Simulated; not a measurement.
A run of the program is set up as follows.

File input.yaml:

```yaml
crystal:
  lattice:
    - [3.99, 0.0, 0.0]
    - [0.0, 3.99, 0.0]
    - [0.0, 0.0, 5.01]
  atoms:
    - { symbol: Pb, position: [0.5, 0.0, 0.76] }
    - { symbol: Pb, position: [0.0, 0.5, 0.24] }
    - { symbol: O, position: [0.5, 0.5, 0.0] }
    - { symbol: O, position: [0.0, 0.0, 0.0] }
hamiltonian:
  xc: pbe
  pseudopotentials: { kind: paw, accuracy: standard }
kpoints:
  mp_grid: { grid: [7, 7, 6] }
  band_path:
    path:
      - [[0.0, 0.0, 0.0], [0.0, 0.5, 0.0], [0.5, 0.5, 0.0], [0.0, 0.0, 0.0], [0.0, 0.0, 0.5], [0.0, 0.5, 0.5], [0.5, 0.5, 0.5], [0.0, 0.0, 0.5]]
      - [[0.0, 0.5, 0.0], [0.0, 0.5, 0.5]]
      - [[0.5, 0.5, 0.0], [0.5, 0.5, 0.5]]
    npoints: 14
scf:
  occupations: { method: fermi_dirac, width: 0.05 }
  n_extra_bands: 10
output:
  forces: true
  stress: true
  eigenvalues: true
  fatbands: false
```

Potentials or basis: SSSP efficiency PAW.

Command:

```sh
$ dft run input.yaml --threads 2 --pin off --max-ram 5120MiB --backend cpu --events-out ev --progress --plain --runs-dir out
```

Q: What does it give for the largest force?

A: 0.088 eV/Å.

Q: Estimate the band gap along the path.

A: 1.14 eV, indirect (least direct gap 2.09 eV).

Forces on the atoms (eV/Å):
```
Pb   0.000  0.000 -0.088
Pb   0.000  0.000  0.088
O    0.000  0.000  0.000
O    0.000  0.000  0.000
```

Caveat: the k mesh misses the band edges, so the gap on the mesh is wider than the one along the path; spin-orbit coupling is left out, which as a rule narrows the gap of such compounds by several tenths of an eV.

Timing: the PBE band structure behind this (4 atoms in its input) took 23 s of wall time on 2 threads of Arm Neoverse N1, with a peak memory of 0.67 GiB. The host was shared with other jobs. The program was a development build.
